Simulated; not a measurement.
## MnRh: computed properties

Level of theory: DFT PBEsol, scalar-relativistic, plane waves, PAW.

Plane waves to 420 eV, a k mesh through Γ of 14×14×14 on the computed 2-atom cell and Gaussian smearing (0.10 eV); collinear spin from starting moments 3.69 0.63 μB.

The structure is relaxed at this level of theory with its symmetry kept. Whether it is the stable form of this composition wasn't checked.

```xyz
2
Lattice="2.9876 0.0000 0.0000 0.0000 2.9876 0.0000 0.0000 0.0000 2.9876" Properties=species:S:1:pos:R:3 pbc="T T T"
Mn    0.0000    0.0000    0.0000
Rh    1.4938    1.4938    1.4938
```

Question: Formation energy from the elements' standard states (uncorrected)?

Answer: -0.039 eV/atom.

Question: Density of states at the Fermi level?

Answer: 1.49 states/eV per cell.

Question: Löwdin character within 0.5 eV of the Fermi level?

Answer: Rh 4d 50 %, Mn 3d 39 %.

Question: Bulk modulus?

Answer: 206 GPa.

Question: Its pressure derivative?

Answer: 4.8.

Question: Bader charges (e)?

Answer: Mn (1 in the cell) 0.70, Rh (1 in the cell) -0.70.

Question: Total moment?

Answer: 4.05 μB per cell.

Question: Site moments (μB; atoms counted from 1 over the whole cell)?

Answer: Mn (atom 1) 3.35, Rh (atom 2) 0.57.

Only this magnetic start was tried.

Time and hardware: 8 of the runs behind this took 2 to 70 s of wall time each (median 13 s), on 1 to 8 threads of Arm Neoverse V2 (where recorded). Among them: PBEsol single point (4 runs), 11 to 13 s each on one thread; PBEsol cell relaxation, 27 s on one thread. Each time covers all that its run computed. Some hosts were shared, so the times are rough. The program was a development build.
